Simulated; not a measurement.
Sr2Si squeezed and stretched

A database entry relaxed whole under r2SCAN (Pnma):

```xyz
12
Lattice="8.1326 0.0000 0.0000 0.0000 5.1403 0.0000 0.0000 0.0000 9.5708" Properties=species:S:1:pos:R:3 pbc="T T T"
Sr    6.9032    1.2851    0.7500
Sr    5.2957    3.8553    5.5354
Sr    2.8369    1.2851    4.0354
Sr    1.2294    3.8553    8.8208
Sr    7.9774    1.2851    6.4545
Sr    4.2215    3.8553    1.6691
Sr    3.9111    1.2851    7.9017
Sr    0.1552    3.8553    3.1163
Si    2.0027    1.2851    0.9724
Si    2.0636    3.8553    5.7578
Si    6.0690    1.2851    3.8130
Si    6.1299    3.8553    8.5984
```

The cell was scaled uniformly, its shape held, and the atoms relaxed at each volume with plane-wave PAW DFT (r2SCAN, 500 eV, 4×6×4 Γ-centred mesh, fermi-dirac occupations of width 0.020 eV; no spin, no spin-orbit coupling). One row is withheld.

| volume (Å³/atom) | energy over the lowest (meV/atom) | pressure (GPa) | gap over mesh and path (eV) |
| --- | --- | --- | --- |
| 31.341 | 13.4 | 2.23 | 0.535 |
| 32.008 | 5.9 | 1.43 | 0.565 |
| 32.675 | 1.5 | 0.70 | 0.594 |
| 33.342 | 0.0 | 0.02 | 0.621 |
| 34.009 | 1.1 | -0.56 | 0.648 |
| 34.675 | ? | ? | ? |
| 35.342 | 10.1 | -1.57 | 0.696 |

Problem. Fit the pressures of the other rows to the third-order Birch-Murnaghan form.

Solution. With f = [(V₀/V)^(2/3) − 1]/2 and P = 3B₀f(1 + 2f)^(5/2)[1 + 3(B₀′ − 4)f/2], least squares gives V₀ = 33.38 Å³ an atom, B₀ = 31.1 GPa and B₀′ = 4.2; the rows miss the fit by 0.01 GPa. The slope of the energies differs from these pressures by less than 0.05 GPa.

Problem. How does the gap move with volume?

Solution. A parabola in ln(V/V₀) through the other rows has the slope dE_g/d ln V = +1.3 eV at V₀, so by B₀ the gap moves by -43 meV a GPa at this fixed shape: it narrows under pressure.

Problem. What does the withheld row hold?

Solution. The fit gives -1.09 GPa at 34.675 Å³; the run gave -1.09 GPa and 4.5 meV an atom. Its gap is 0.671 eV, against 0.673 eV from the parabola.

Caveats: the shape of the cell was held, so B₀ is an upper bound where the axes differ in stiffness; 0 K, fixed nuclei; the symmetry was kept, and this need not be the phase that is stable at 0 K; one mesh for all volumes; r2SCAN gaps lie as a rule under measured ones; the slope of the gap can be off by tens of per cent, more where shallow d levels or spin-orbit coupling act on the edges; pressure is positive in compression.

Timing: 8 timed runs behind this (inputs of 12 atoms) needed 1.8 to 4.6 min of wall time each (median 2.8 min), on 4 threads of Intel Xeon Platinum 8488C (Sapphire Rapids). Launch command: `dft run input.yaml --threads 4 --pin off --max-ram 10240MiB --backend cpu --events-out ev --progress --plain --runs-dir out`. The hosts were shared, so the times are rough. The program was a development build.
